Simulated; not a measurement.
Crystal: LuP.

```
Lu P
1.0
     0.00000    2.76186    2.76186
     2.76186    0.00000    2.76186
     2.76186    2.76186    0.00000
Lu P
1 1
Direct
  0.00000 0.00000 0.00000
  0.50000 0.50000 0.50000
```

The cell comes from a database or a generator and needn't be the stable form of this composition.

Base run:

- Program: an electronic-structure code
- Functional: PBE
- Potentials or basis: built-in PAW
- Cutoff: 420 eV (not typed: the program's choice for these potentials)
- k mesh: 8 × 8 × 8
- Occupations: fermi-dirac, width 0.05 eV
- Spin: no spin polarisation

Its results: band gap on the k mesh none (metal or under the smearing width); pressure 0.1 GPa.

Q: The run is repeated on the same cell with these changes: functional from PBE to LDA; occupations from fermi-dirac, width 0.05 eV to fixed. What comes out?

A: Band gap on the k mesh none (metal or under the smearing width); pressure -5.9 GPa.

Caveats: the PAW data sets come from PBE, with cores solved anew for the run's functional, which leaves a small shift of forces and pressure (some runs).

Of two timed runs behind this (inputs of 2 atoms), the shorter needed 1.9 s of wall time and the longer 2.5 s, on one thread of Intel Xeon at 2.3 GHz or Intel Xeon at 2.8 GHz (Skylake/Cascade Lake). For example: PBE single point, 1.9 s. The hosts were shared, and the program was a development build.
